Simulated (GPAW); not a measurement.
# SiC (Moissanite 3C) (F-43m) in GPAW: a series of runs, part 2 of 2

GPAW 26.7.0. Earlier steps stand in the parts before.

## Step 4: Band structure, revPBE

run.py

```python
from ase import Atoms
from ase.dft.bandgap import bandgap
from ase.io import write
from ase.units import GPa
from gpaw import GPAW, PW

atoms = Atoms(['Si', 'C'],
              cell=[[0.0, 2.179, 2.179],
                    [2.179, 0.0, 2.179],
                    [2.179, 2.179, 0.0]],
              scaled_positions=[[0.0, 0.0, 0.0],
                                [0.75, 0.75, 0.75]],
              pbc=True)

calc = GPAW(mode=PW(800),
            xc='revPBE',
            kpts={'size': (10, 10, 10), 'gamma': True},
            occupations={'name': 'fermi-dirac', 'width': 0.05},
            nbands=11,
            convergence={'density': 1e-05, 'energy': 1e-05},
            maxiter=150,
            txt='gpaw.txt')
atoms.calc = calc
energy = atoms.get_potential_energy()
forces = atoms.get_forces()
stress = atoms.get_stress()
calc.write('gs.gpw')
write('result.traj', atoms)
print(f'Energy: {energy:.6f} eV')
print('Forces (eV/A):')
print(forces.round(4))
print('Stress (GPa):', (stress / GPa).round(3))
print('Fermi level:', round(calc.get_fermi_level(), 4), 'eV')
print(f'Gap: {bandgap(calc)[0]:.4f} eV, direct: {bandgap(calc, direct=True)[0]:.4f} eV')

path = atoms.cell.bandpath('GXWKGLUWLK,UX', npoints=80, eps=1e-4)
bs_calc = calc.fixed_density(kpts=path, symmetry='off', nbands=19,
                             convergence={'bands': 'CBM+6.0', 'eigenstates': 1e-6}, txt='bands.txt')
bs = bs_calc.band_structure()
bs.write('bs.json')
print(f'Gap on the path: {bandgap(bs_calc)[0]:.4f} eV')
```

Potentials or basis: the program's PAW data sets (release 1.2.1) made for this functional, pw.

Run with:

```bash
$ OMP_NUM_THREADS=1 python run.py
```

gpaw.txt:

```text
__  _  _
 | _ |_)|_||  |
 |__||  | ||/\| - 26.7.0

Input parameters:
  mode=PW(ecut=800.0),
  convergence={'density': 1e-05, 'energy': 1e-05},
  kpts=MonkhorstPack(size=(10, 10, 10), gamma=True),
  maxiter=150,
  nbands=11,
  occupations=Occupations(name='fermi-dirac', width=0.05),
  xc=XC(name='revPBE')

Diagonalizing LCAO Hamiltonian
Converting LCAO to pw mode

                 C

       Si

Atoms  # Å, Bohr magnetons
|   | symbol |        x |        y |        z |    initial magnetic moments |
|---|--------|----------|----------|----------|-----------------------------|
| 0 |     Si | 0.000000 | 0.000000 | 0.000000 | ( 0.0000,  0.0000,  0.0000) |
| 1 |      C | 3.268500 | 3.268500 | 3.268500 | ( 0.0000,  0.0000,  0.0000) |

Unit cell  # Å
| periodic |        x |        y |        z |  lengths |    angles |
|----------|----------|----------|----------|----------|-----------|
|      yes | 0.000000 | 2.179000 | 2.179000 | 3.081571 | 60.000000 |
|      yes | 2.179000 | 0.000000 | 2.179000 | 3.081571 | 60.000000 |
|      yes | 2.179000 | 2.179000 | 0.000000 | 3.081571 | 60.000000 |

Number of symmetries: 24
Symmetry operations  # r_c * U_cc + t_c -> r_c
|    | kind |            matrix            |
|----|------|------------------------------|
|  0 |  E   |  1, 0, 0,  0, 1, 0,  0, 0, 1 |
|  1 |  σ   |  1, 0, 0,  0, 0, 1,  0, 1, 0 |
|  2 |  σ   |  1, 0,-1,  0, 1,-1,  0, 0,-1 |
|  3 |  C3  |  1, 0,-1,  0, 0,-1,  0, 1,-1 |
|  4 |  C3  |  1,-1, 0,  0,-1, 1,  0,-1, 0 |
|  5 |  σ   |  1,-1, 0,  0,-1, 0,  0,-1, 1 |
|  6 |  σ   |  0, 1, 0,  1, 0, 0,  0, 0, 1 |
|  7 |  C3  |  0, 1, 0,  0, 0, 1,  1, 0, 0 |
|  8 |  C2  |  0, 1,-1,  1, 0,-1,  0, 0,-1 |
|  9 |  S4  |  0, 1,-1,  0, 0,-1,  1, 0,-1 |
| 10 |  C3  |  0, 0, 1,  1, 0, 0,  0, 1, 0 |
| 11 |  σ   |  0, 0, 1,  0, 1, 0,  1, 0, 0 |
| 12 |  S4  |  0, 0,-1,  1, 0,-1,  0, 1,-1 |
| 13 |  C3  |  0, 0,-1,  0, 1,-1,  1, 0,-1 |
| 14 |  S4  |  0,-1, 1,  1,-1, 0,  0,-1, 0 |
| 15 |  C2  |  0,-1, 1,  0,-1, 0,  1,-1, 0 |
| 16 |  C3  |  0,-1, 0,  1,-1, 0,  0,-1, 1 |
| 17 |  S4  |  0,-1, 0,  0,-1, 1,  1,-1, 0 |
| 18 |  S4  | -1, 1, 0, -1, 0, 1, -1, 0, 0 |
| 19 |  C3  | -1, 1, 0, -1, 0, 0, -1, 0, 1 |
| 20 |  C3  | -1, 0, 1, -1, 1, 0, -1, 0, 0 |
| 21 |  S4  | -1, 0, 1, -1, 0, 0, -1, 1, 0 |
| 22 |  σ   | -1, 0, 0, -1, 1, 0, -1, 0, 1 |
| 23 |  C2  | -1, 0, 0, -1, 0, 1, -1, 1, 0 |

BZ-sampling:
  Number of BZ points: 1000
  Number of IBZ points: 47

  Monkhorst-Pack size: [10, 10, 10]
  Monkhorst-Pack shift: [0.05, 0.05, 0.05]

[... 79 lines left out ...]
    |------|--------|-------------|----------|
    |   2s |  2.000 |     -13.783 |    0.635 |
    |   2p |  2.000 |      -5.237 |    0.635 |
    |    s |        |      13.429 |    0.635 |
    |    p |        |      21.974 |    0.635 |
    |    d |        |       0.000 |    0.635 |

    Using partial waves for C as LCAO basis

Reference energy: -8917.763755  # eV

eigensolver:
  PPCG
  Converge bands: occupied
  niter=2

density mixing:
  MSR1-Mixer
  Pratt-step length: 0.05
  Maximum mixing coefficient: 0.75
  Old densities: 10
  SVD Regularization: 0.005
  Good broyden scale: 1.0
  Trust region scale: 1.0
  Backstep threshold: 4.0
  History deletion threshold: 6.0
  Fourier metric: weight=20.0, sigma=0.015

occupation numbers:
  Fermi-Dirac:
    width: 0.0500  # eV

poisson solver:
  ecut: 6400.0  # eV

xc functional:
  name: revPBE with 2 nearest neighbor stencil

convergence criteria:
- Maximum integral of absolute [dens]ity change: 1e-05 electrons / valence electron
- Maximum [total energy] change in last 3 cyles: 1e-05 eV / valence electron
- Maximum integral of absolute [eigenst]ate change: 4e-08 eV^2 / valence electron
maximum number of iterations: 150

SCF iterations
|iter     | |      energy | eigst |  dens |
|---------|-|-------------|-------|-------|
|iter:   1| |  -15.857018 | -0.14 |       |
|iter:   2| |  -15.495140 | -2.42 | -0.57 |
|iter:   3| |  -14.286458 | -0.88 | -0.61 |
|iter:   4| |  -14.295341 | -2.92 | -1.32 |
|iter:   5| |  -14.299411 | -3.42 | -1.68 |
|iter:   6| |  -14.299487 | -5.32 | -2.70 |
|iter:   7| |  -14.299496 | -6.48 | -3.23 |
|iter:   8| |  -14.299496c| -8.01c| -4.09 |
|iter:   9| |  -14.299496c| -7.99c| -4.96 |
|iter:  10| |  -14.299496c| -8.88c| -5.57c|

Converged in 10 steps
Energy contributions relative to reference atoms: (reference = -8917.763755)

Energy contributions:
  Kinetic:          16.548038
  Coulomb:         -13.982486
  Zero:             -0.013787
  External:          0.000000
  Xc:              -16.851262
  Entropy:          -0.000000
  Spinorbit:         0.000000
  ----------------------------
  Free energy:     -14.299496
  Extrapolated:    -14.299496

dipole moment: (-8.053685, -8.053685, -8.053685)  # |e|*Ang

Fermi level: 9.022
Eigenvalues  # (at kpt = [0.000, 0.000, 0.000])
| band index |      eig [eV] | occ [0-2] |
|------------|---------------|-----------|
|          0 |        -7.113 |     2.000 |
|          1 |         8.326 |     2.000 |
|          2 |         8.326 |     2.000 |
|          3 |         8.326 |     2.000 |
|          4 |        14.580 |     0.000 |
|          5 |        15.655 |     0.000 |
|          6 |        15.655 |     0.000 |
|          7 |        15.655 |     0.000 |
|          8 |        22.834 |     0.000 |
|          9 |        22.835 |     0.000 |
|         10 |        24.951 |     0.000 |

Gap: 1.353 eV
Transition (v -> c):
  (s=0, k=0, n=3, [0.00, 0.00, 0.00]) -> (s=0, k=41, n=4, [0.50, 0.50, 0.00])
Direct/indirect transitions are different
Direct gap: 4.549 eV
Transition at: (s=0, k=41, n=3, [0.50, 0.50, 0.00])

Forces  # eV/Ang
|        x |       y |        z |
|----------|---------|----------|
|  0.00000 | 0.00000 |  0.00000 |  # Si   0
| -0.00000 | 0.00000 | -0.00000 |  # C    1

Stress tensor  # eV/Ang^3
|         x |         y |         z |
|-----------|-----------|-----------|
| -0.043605 | -0.000000 | -0.000000 |
| -0.000000 | -0.043605 |  0.000000 |
| -0.000000 |  0.000000 | -0.043605 |

# Writing to gs.gpw (mode='')
```

What came out:

- Free energy: -14.2995 eV
- Pressure: 7.0 GPa
- Band gap on the k mesh: 1.35 eV, indirect (least direct gap 4.55 eV)
- Band gap along the path: 1.35 eV, indirect (least direct gap 4.55 eV)

Levels at the corners of the path, in eV from the valence-band top:
```tsv
point	band 1	band 2	band 3	band 4	band 5	band 6	band 7	band 8
Γ	-15.44	0.00	0.00	0.00	6.25	7.33	7.33	7.33
X	-10.45	-7.79	-3.20	-3.20	1.35	4.36	14.09	14.09
W	-10.22	-7.01	-5.00	-4.70	5.22	9.46	9.51	9.82
K	-10.45	-7.27	-5.55	-2.60	3.12	7.81	11.89	12.52
Γ	-15.44	0.00	0.00	0.00	6.25	7.33	7.33	7.33
L	-11.88	-8.54	-1.05	-1.05	5.46	7.23	7.23	10.12
U	-10.45	-7.27	-5.55	-2.60	3.12	7.81	11.89	12.52
W	-10.22	-7.01	-5.00	-4.70	5.22	9.46	9.51	9.82
L	-11.88	-8.54	-1.05	-1.05	5.46	7.23	7.23	10.12
K	-10.45	-7.27	-5.55	-2.60	3.12	7.81	11.89	12.52
U	-10.45	-7.27	-5.55	-2.60	3.12	7.81	11.89	12.52
X	-10.45	-7.79	-3.20	-3.20	1.35	4.36	14.09	14.09
```

## Step 5: Band structure, BLYP

run.py

```python
from ase.dft.bandgap import bandgap
from ase.io import read, write
from ase.units import GPa
from gpaw import GPAW, PW, setup_paths

setup_paths.insert(0, '.')

atoms = read('POSCAR')

calc = GPAW(mode=PW(800),
            xc='BLYP',
            kpts={'size': (10, 10, 10), 'gamma': True},
            occupations={'name': 'fermi-dirac', 'width': 0.05},
            nbands=11,
            convergence={'density': 1e-05, 'energy': 1e-05},
            eigensolver='davidson',
            maxiter=150,
            txt='gpaw.txt')
atoms.calc = calc
energy = atoms.get_potential_energy()
forces = atoms.get_forces()
stress = atoms.get_stress()
calc.write('gs.gpw')
write('result.traj', atoms)
print(f'Energy: {energy:.6f} eV')
print('Forces (eV/A):')
print(forces.round(4))
print('Stress (GPa):', (stress / GPa).round(3))
print('Fermi level:', round(calc.get_fermi_level(), 4), 'eV')
print(f'Gap: {bandgap(calc)[0]:.4f} eV, direct: {bandgap(calc, direct=True)[0]:.4f} eV')

path = atoms.cell.bandpath('GXWKGLUWLK,UX', npoints=60, eps=1e-4)
bs_calc = calc.fixed_density(kpts=path, symmetry='off', nbands=19,
                             convergence={'bands': 'CBM+6.0', 'eigenstates': 1e-6}, txt='bands.txt')
bs = bs_calc.band_structure()
bs.write('bs.json')
print(f'Gap on the path: {bandgap(bs_calc)[0]:.4f} eV')
```

POSCAR

```
SiC
1.0
    0.0000000000      2.1790000000      2.1790000000
    2.1790000000      0.0000000000      2.1790000000
    2.1790000000      2.1790000000      0.0000000000
Si C
1 1
Direct
    0.0000000000      0.0000000000      0.0000000000
    0.7500000000      0.7500000000      0.7500000000
```

Potentials or basis: PAW data sets generated in the run's folder for this functional, pw.

Run with:

```bash
$ gpaw-setup -f BLYP C Si
$ OMP_NUM_THREADS=1 python run.py
```

gpaw.txt:

```text
__  _  _
 | _ |_)|_||  |
 |__||  | ||/\| - 26.7.0

Input parameters:
  mode=PW(ecut=800.0),
  convergence={'density': 1e-05, 'energy': 1e-05},
  eigensolver=Davidson(niter=2),
  kpts=MonkhorstPack(size=(10, 10, 10), gamma=True),
  maxiter=150,
  nbands=11,
  occupations=Occupations(name='fermi-dirac', width=0.05),
  xc=XC(name='BLYP')

Diagonalizing LCAO Hamiltonian
Converting LCAO to pw mode

                 C

       Si

Atoms  # Å, Bohr magnetons
|   | symbol |        x |        y |        z |    initial magnetic moments |
|---|--------|----------|----------|----------|-----------------------------|
| 0 |     Si | 0.000000 | 0.000000 | 0.000000 | ( 0.0000,  0.0000,  0.0000) |
| 1 |      C | 3.268500 | 3.268500 | 3.268500 | ( 0.0000,  0.0000,  0.0000) |

Unit cell  # Å
| periodic |        x |        y |        z |  lengths |    angles |
|----------|----------|----------|----------|----------|-----------|
|      yes | 0.000000 | 2.179000 | 2.179000 | 3.081571 | 60.000000 |
|      yes | 2.179000 | 0.000000 | 2.179000 | 3.081571 | 60.000000 |
|      yes | 2.179000 | 2.179000 | 0.000000 | 3.081571 | 60.000000 |

Number of symmetries: 24
Symmetry operations  # r_c * U_cc + t_c -> r_c
|    | kind |            matrix            |
|----|------|------------------------------|
|  0 |  E   |  1, 0, 0,  0, 1, 0,  0, 0, 1 |
|  1 |  σ   |  1, 0, 0,  0, 0, 1,  0, 1, 0 |
|  2 |  σ   |  1, 0,-1,  0, 1,-1,  0, 0,-1 |
|  3 |  C3  |  1, 0,-1,  0, 0,-1,  0, 1,-1 |
|  4 |  C3  |  1,-1, 0,  0,-1, 1,  0,-1, 0 |
|  5 |  σ   |  1,-1, 0,  0,-1, 0,  0,-1, 1 |
|  6 |  σ   |  0, 1, 0,  1, 0, 0,  0, 0, 1 |
[... 149 lines left out ...]
|iter     | |      energy | eigst |  dens |
|---------|-|-------------|-------|-------|
|iter:   1| |  -15.447561 | -0.09 |       |
|iter:   2| |  -14.997064 | -2.13 | -0.53 |
|iter:   3| |  -13.510051 | -0.81 | -0.57 |
|iter:   4| |  -13.516875 | -2.72 | -1.29 |
|iter:   5| |  -13.521321 | -3.44 | -1.65 |
|iter:   6| |  -13.521374 | -4.87 | -2.62 |
|iter:   7| |  -13.521382c| -6.21 | -3.13 |
|iter:   8| |  -13.521382c| -7.87c| -3.98 |
|iter:   9| |  -13.521382c| -8.94c| -4.69 |
|iter:  10| |  -13.521382c|-10.56c| -5.57c|

Converged in 10 steps
Energy contributions relative to reference atoms: (reference = -8919.839942)

Energy contributions:
  Kinetic:          17.568070
  Coulomb:         -14.517663
  Zero:             -0.005208
  External:          0.000000
  Xc:              -16.566581
  Entropy:          -0.000000
  Spinorbit:         0.000000
  ----------------------------
  Free energy:     -13.521382
  Extrapolated:    -13.521382

dipole moment: (-8.144073, -8.144073, -8.144073)  # |e|*Ang

Fermi level: 9.513
Eigenvalues  # (at kpt = [0.000, 0.000, 0.000])
| band index |      eig [eV] | occ [0-2] |
|------------|---------------|-----------|
|          0 |        -6.623 |     2.000 |
|          1 |         8.644 |     2.000 |
|          2 |         8.644 |     2.000 |
|          3 |         8.644 |     2.000 |
|          4 |        15.120 |     0.000 |
|          5 |        16.051 |     0.000 |
|          6 |        16.051 |     0.000 |
|          7 |        16.051 |     0.000 |
|          8 |        23.334 |     0.000 |
|          9 |        23.445 |     0.000 |
|         10 |        25.397 |     0.000 |

Gap: 1.698 eV
Transition (v -> c):
  (s=0, k=0, n=3, [0.00, 0.00, 0.00]) -> (s=0, k=41, n=4, [0.50, 0.50, 0.00])
Direct/indirect transitions are different
Direct gap: 4.817 eV
Transition at: (s=0, k=41, n=3, [0.50, 0.50, 0.00])

Forces  # eV/Ang
|       x |        y |        z |
|---------|----------|----------|
| 0.00000 | -0.00000 | -0.00000 |  # Si   0
| 0.00000 |  0.00000 |  0.00000 |  # C    1

Stress tensor  # eV/Ang^3
|         x |         y |         z |
|-----------|-----------|-----------|
| -0.054440 | -0.000000 | -0.000000 |
| -0.000000 | -0.054440 |  0.000000 |
| -0.000000 |  0.000000 | -0.054440 |

# Writing to gs.gpw (mode='')
```

Results:

- Free energy: -13.5214 eV
- Pressure: 8.7 GPa
- Band gap on the k mesh: 1.70 eV, indirect (least direct gap 4.82 eV)
- Band gap along the path: 1.70 eV, indirect (least direct gap 4.82 eV)

Levels at the corners of the path, in eV from the valence-band top:
```
point  band 1  band 2  band 3  band 4  band 5  band 6  band 7  band 8
    Γ  -15.27    0.00    0.00    0.00    6.48    7.41    7.41    7.41
    X  -10.31   -7.71   -3.12   -3.12    1.70    4.53   14.08   14.08
    W  -10.09   -6.97   -4.84   -4.52    5.44    9.49    9.61   10.02
    K  -10.32   -7.20   -5.37   -2.54    3.39    7.92   11.95   12.55
    Γ  -15.27    0.00    0.00    0.00    6.48    7.41    7.41    7.41
    L  -11.76   -8.37   -1.04   -1.04    5.57    7.40    7.40   10.39
    U  -10.32   -7.20   -5.37   -2.54    3.39    7.92   11.95   12.55
    W  -10.09   -6.97   -4.84   -4.52    5.44    9.49    9.61   10.02
    L  -11.76   -8.37   -1.04   -1.04    5.57    7.40    7.40   10.39
    K  -10.32   -7.20   -5.37   -2.54    3.39    7.92   11.95   12.55
    U  -10.32   -7.20   -5.37   -2.54    3.39    7.92   11.95   12.55
    X  -10.31   -7.71   -3.12   -3.12    1.70    4.53   14.08   14.08
```

## Step 6: Summary

| level | potentials or basis | band points | eigensolver | gap on the mesh (eV) | pressure (GPa) |
| --- | --- | --- | --- | --- | --- |
| PBEsol | PAW data sets generated in the run's folder for this functional, pw | 60 | - | 1.24 | 1.0 |
| RPBE | the program's PAW data sets (release 1.2.1) made for this functional, pw | 60 | - | 1.36 | 7.8 |
| revPBE | the program's PAW data sets (release 1.2.1) made for this functional, pw | 80 | - | 1.35 | 7.0 |
| BLYP | PAW data sets generated in the run's folder for this functional, pw | 60 | davidson | 1.70 | 8.7 |

Alike in all rows: task band structure; no spin polarisation; cell as given; k mesh 10 × 10 × 10; cutoff (eV) 800; smearing fermi-dirac 0.05 eV.

Absolute energies hang on the potentials; compare differences alone.

## Step 7: How close it comes

Step 2. Measured gap of SiC: 2.4 eV (indirect; quoted in “Insight into the structural, elastic and electronic properties of a new orthorhombic 6O-SiC polytype”, 2020, pmc:7200658). This calculation gives 1.24 eV (-1.16 eV). The value is that of PBEsol, without temperature or zero-point motion. Semilocal functionals fall short of measured gaps as a rule.

Step 3. A measured gap of SiC is 2.4 eV (indirect; quoted in “Insight into the structural, elastic and electronic properties of a new orthorhombic 6O-SiC polytype”, 2020, pmc:7200658); the calculated 1.36 eV misses it by -1.04 eV. The value is that of RPBE, without temperature or zero-point motion. Semilocal functionals fall short of measured gaps as a rule.

Step 4. Measured gap of SiC: 2.4 eV (indirect; quoted in “Insight into the structural, elastic and electronic properties of a new orthorhombic 6O-SiC polytype”, 2020, pmc:7200658). This calculation gives 1.35 eV (-1.05 eV). The value is that of revPBE, without temperature or zero-point motion. Semilocal functionals fall short of measured gaps as a rule.

Step 5. Against the measured gap of SiC, 2.4 eV (indirect; quoted in “Insight into the structural, elastic and electronic properties of a new orthorhombic 6O-SiC polytype”, 2020, pmc:7200658), the calculated 1.70 eV is off by -0.70 eV. The value is that of BLYP, without temperature or zero-point motion. Semilocal functionals fall short of measured gaps as a rule.
